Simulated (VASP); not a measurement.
Mo2C:

```
Mo C
1.0
     4.73500    0.00000    0.00000
     0.00000    6.02500    0.00000
     0.00000    0.00000    5.21000
Mo C
8 4
Direct
  0.24500 0.12500 0.08300
  0.25500 0.37500 0.58300
  0.74500 0.37500 0.91700
  0.75500 0.12500 0.41700
  0.75500 0.87500 0.91700
  0.74500 0.62500 0.41700
  0.25500 0.62500 0.08300
  0.24500 0.87500 0.58300
  0.00000 0.37500 0.25000
  0.50000 0.12500 0.75000
  0.00000 0.62500 0.75000
  0.50000 0.87500 0.25000
```

```yaml
Program: VASP 6.6.1
Task: relaxation of cell and atoms
Functional: PBEsol
Potentials_or_basis: VASP PAW PBE potentials, release 64 (Mo_sv, C)
Cutoff: 600 eV
k_mesh: 8 × 6 × 8
Occupations: methfessel-paxton, width 0.1 eV
Spin: no spin polarisation
```

At the start: pressure -4.5 GPa; volume 12.39 Å³/atom.

Q: Where does the relaxation end?

A: Over 10 steps the energy falls by 7.6 meV/atom and the volume is 12.21 Å³/atom (-1.5 %); space group Pbcn (No. 60, to 0.05 Å).

The path:
| step | energy change (eV) | largest force (eV/Å) | pressure (GPa) | volume (Å³) |
| --- | --- | --- | --- | --- |
| 1 | 0.0000 | 0.5843 | -4.54 | 148.63 |
| 2 | 0.1715 | 0.6690 | 13.58 | 141.21 |
| 3 | -0.0725 | 0.2521 | 1.39 | 145.92 |
| 4 | -0.0808 | 0.2000 | -1.08 | 147.13 |
| 5 | -0.0863 | 0.1190 | -0.16 | 146.65 |
| 6 | -0.0900 | 0.0575 | -0.07 | 146.59 |
| 7 | -0.0911 | 0.0309 | 0.01 | 146.53 |
| 8 | -0.0915 | 0.0138 | -0.04 | 146.54 |
| 9 | -0.0915 | 0.0131 | -0.05 | 146.54 |
| 10 | -0.0916 | 0.0062 | 0.08 | 146.47 |

Final structure:
```xyz
12
Lattice="4.7091 0.0000 0.0000 0.0000 6.0065 0.0000 0.0000 0.0000 5.1784" Properties=species:S:1:pos:R:3 pbc="T T T"
Mo    1.1573    0.7355    0.4121
Mo    1.1972    2.2677    3.0013
Mo    3.5119    2.2677    4.7663
Mo    3.5518    0.7355    2.1771
Mo    3.5518    5.2709    4.7663
Mo    3.5119    3.7387    2.1771
Mo    1.1972    3.7387    0.4121
Mo    1.1573    5.2709    3.0013
C     0.0000    2.2661    1.2946
C     2.3545    0.7371    3.8838
C     0.0000    3.7404    3.8838
C     2.3545    5.2693    1.2946
```

Caveat: the PAW data sets were made with another functional, which shifts forces and pressure a little.

Cost: the PBEsol cell relaxation behind this (12 atoms in its input) took 23 min on 4 MPI ranks of Intel Xeon Platinum 8488C (Sapphire Rapids). Launch command: `mpirun -np 4 vasp_std > vasp.out`. The host was shared with other jobs.
